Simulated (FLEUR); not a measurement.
## Te2Pd (Merenskyite) in FLEUR: convergence with lmax

Input of the first run (lmax 4); the others differ in this setting and in those tied to it:

The input inp.xml:

```xml
<?xml version="1.0" encoding="UTF-8" standalone="no"?>
<fleurInput fleurInputVersion="0.39">
   <comment>
      Te2Pd                                                                                               
   </comment>
   <calculationSetup>
      <cutoffs Kmax="4.5" Gmax="13.9" GmaxXC="13.9" numbands="0"/>
      <scfLoop itmax="60" minDistance="0.00001" maxIterBroyd="15" imix="Anderson" alpha="0.05" precondParam="0.0" spinf="2.0" sdNocoIR="T"/>
      <coreElectrons ctail="T" frcor="F" kcrel="0" coretail_lmax="0"/>
      <xcFunctional name="pbe" relativisticCorrections="F"/>
      <magnetism jspins="1"/>
      <soc l_soc="F" theta="0.0" phi="0.0" spav="F"/>
      <expertModes spex="0" secvar="F"/>
      <geometryOptimization l_f="T" forcealpha="1.0" forcemix="BFGS" epsdisp="0.0005" epsforce="0.0002"/>
      <ldaU l_linMix="F" mixParam="0.05" spinf="1.0"/>
   </calculationSetup>
   <cell>
      <bzIntegration valenceElectrons="62.0" mode="hist" fermiSmearingEnergy="0.00183747">
         <kPointListSelection listName="default-1"/>
         <!-- k-points included here -->
         <xi:include xmlns:xi="http://www.w3.org/2001/XInclude" href="kpts.xml"> </xi:include>
      </bzIntegration>
      <!-- symmetry operations included here -->
      <xi:include xmlns:xi="http://www.w3.org/2001/XInclude" href="sym.xml"> </xi:include>
      <bulkLattice scale="1.0">
         <bravaisMatrix>
            <row-1>    7.6278795019479002     0.0000000000000000     0.0000000000000000</row-1>
            <row-2>   -3.8139397509739501     6.6059374257390404     0.0000000000000000</row-2>
            <row-3>    0.0000000000000000     0.0000000000000000     9.6871140599245198</row-3>
         </bravaisMatrix>
      </bulkLattice>
   </cell>
   <atomSpecies>
      <species name="Tellurium (Te)" element="Te" atomicNumber="52">
         <mtSphere radius="2.18" gridPoints="731" logIncrement="0.018"/>
         <atomicCutoffs lmax="4" lnonsphr="3"/>
         <electronConfig flipSpins="F">
            <coreConfig>(1s1/2) (2s1/2) (2p1/2) (2p3/2) (3s1/2) (3p1/2) (3p3/2) (4s1/2) (3d3/2) (3d5/2)</coreConfig>
            <valenceConfig>(4p1/2) (4p3/2) (5s1/2) (4d3/2) (4d5/2) (5p1/2) (5p3/2)</valenceConfig>
            <stateOccupation state="(5p1/2)" spinUp="0.666667" spinDown="0.666667"/>
            <stateOccupation state="(5p3/2)" spinUp="1.333333" spinDown="1.333333"/>
         </electronConfig>
         <energyParameters s="5" p="5" d="5" f="4"/>
         <lo type="SCLO" l="1" n="4" eDeriv="0"/>
         <lo type="SCLO" l="1" n="4" eDeriv="1"/>
         <lo type="SCLO" l="2" n="4" eDeriv="0"/>
         <lo type="SCLO" l="2" n="4" eDeriv="1"/>
         <lo type="SCLO" l="0" n="5" eDeriv="2"/>
         <lo type="SCLO" l="3" n="4" eDeriv="2"/>
      </species>
      <species name="Palladium (Pd)" element="Pd" atomicNumber="46">
         <mtSphere radius="2.43" gridPoints="811" logIncrement="0.016"/>
         <atomicCutoffs lmax="4" lnonsphr="3"/>
         <electronConfig flipSpins="F">
            <coreConfig>(1s1/2) (2s1/2) (2p1/2) (2p3/2) (3s1/2) (3p1/2) (3p3/2) (3d3/2) (3d5/2)</coreConfig>
            <valenceConfig>(4s1/2) (4p1/2) (4p3/2) (5s1/2) (4d3/2) (4d5/2)</valenceConfig>
            <stateOccupation state="(5s1/2)" spinUp="0.500000" spinDown="0.500000"/>
            <stateOccupation state="(4d3/2)" spinUp="1.800000" spinDown="1.800000"/>
            <stateOccupation state="(4d5/2)" spinUp="2.700000" spinDown="2.700000"/>
         </electronConfig>
         <energyParameters s="5" p="5" d="4" f="4"/>
         <lo type="SCLO" l="0" n="4" eDeriv="0"/>
         <lo type="SCLO" l="1" n="4" eDeriv="0"/>
         <lo type="SCLO" l="1" n="4" eDeriv="1"/>
         <lo type="SCLO" l="2" n="4" eDeriv="2"/>
         <lo type="SCLO" l="3" n="4" eDeriv="2"/>
      </species>
   </atomSpecies>
   <atomGroups>
      <atomGroup species="Tellurium (Te)">
         <relPos label="                   1">-1.000/3.000 1.000/3.000 -1.000/4.000</relPos>
         <relPos label="                   2">1.000/3.000 -1.000/3.000 1.000/4.000</relPos>
         <force calculate="T" relaxXYZ="TTT"/>
      </atomGroup>
      <atomGroup species="Palladium (Pd)">
         <relPos label="                   3">.0000000000 .0000000000 .0000000000</relPos>
         <force calculate="T" relaxXYZ="TTT"/>
      </atomGroup>
   </atomGroups>
   <output dos="F" band="F" slice="F">
      <checks vchk="F" cdinf="F"/>
      <bandDOS minEnergy="-.5*Htr" maxEnergy="0.5*Htr" sigma="0.015" storeEVData="T"/>
      <vacuumDOS vacdos="F" integ="F" star="F" nstars="0" locx1="0.0" locy1="0.0" locx2="0.0" locy2="0.0" nstm="0" tworkf="0.0"/>
      <unfoldingBand unfoldBand="F" supercellX="1" supercellY="1" supercellZ="1"/>
      <plotting iplot="0" polar="F">
         <plot TwoD="T" vec1="  1.0  0.0  0.0" vec2="  0.0  1.0  0.0" vec3="  0.0  0.0  1.0" zero="  0.0  0.0  0.0" file="plot"/>
      </plotting>
      <chargeDensitySlicing numkpt="0" minEigenval="0.0" maxEigenval="0.0" nnne="0" pallst="F"/>
      <specialOutput eonly="F"/>
      <moessbauerParams electricFieldGradient="T" isomerShift="T" coreHyperfine="T" valenceHyperfine="T"/>
      <magneticCircularDichroism mcd="F" energyLo="-10.0" energyUp="0.0"/>
   </output>
  <!-- We include the file relax.xml here to enable relaxations (see documentation) -->
  <xi:include xmlns:xi="http://www.w3.org/2001/XInclude" href="relax.xml"> <xi:fallback/> </xi:include>
</fleurInput>
```

Contents of crystal.txt:

```
Te2Pd
&input cartesian=F /
4.0365000000  0.0000000000  0.0000000000
-2.0182500000  3.4957115424  0.0000000000
0.0000000000  0.0000000000  5.1262000000
1.8897261246
1.0 1.0 1.0

3
52 0.6666666667  0.3333333333  0.7500000000
52 0.3333333333  0.6666666667  0.2500000000
46 0.0000000000  0.0000000000  0.0000000000

&kpt div1=6 div2=6 div3=4 gamma=T /
```

Potentials or basis: all-electron, FLAPW.

Command:

```bash
$ inpgen -f crystal.txt -profile fastHighL
$ # inp.xml edited to the form shown
$ fleur_MPI
```

Hardware: 1 thread of AMD EPYC (Zen 3), on a shared host.

Question: The values tried are 4, 5, 6, 7, 8, 10, 12, loosest first. From which on does the energy stay within 1 meV/atom of the tightest run that finished?

Answer: From 8 on.

```csv
lmax,"energy less the tightest run, at zero smearing (meV/atom)",largest force (eV/Å),SCF cycles,CPU time (s),peak memory (GiB)
4,-357.77,0.136,19,240,0.08
5,17.64,1.008,19,240,0.08
6,12.25,0.988,19,260,0.08
7,5.79,0.970,19,280,0.09
8,0.95,0.958,20,320,0.09
10,-0.03,0.954,20,400,0.09
12,0.00,0.954,20,480,0.1
```

Against the tightest run, the largest force stays within 0.005 eV/Å from 8 on. The tightest run that finished is the yardstick and may itself not be fully converged.

Caveat, for the tightest run too: the cell's inner coordinates are idealised or old, which leaves forces on the atoms. Spin-orbit coupling is left out, which matters for the levels of Te.
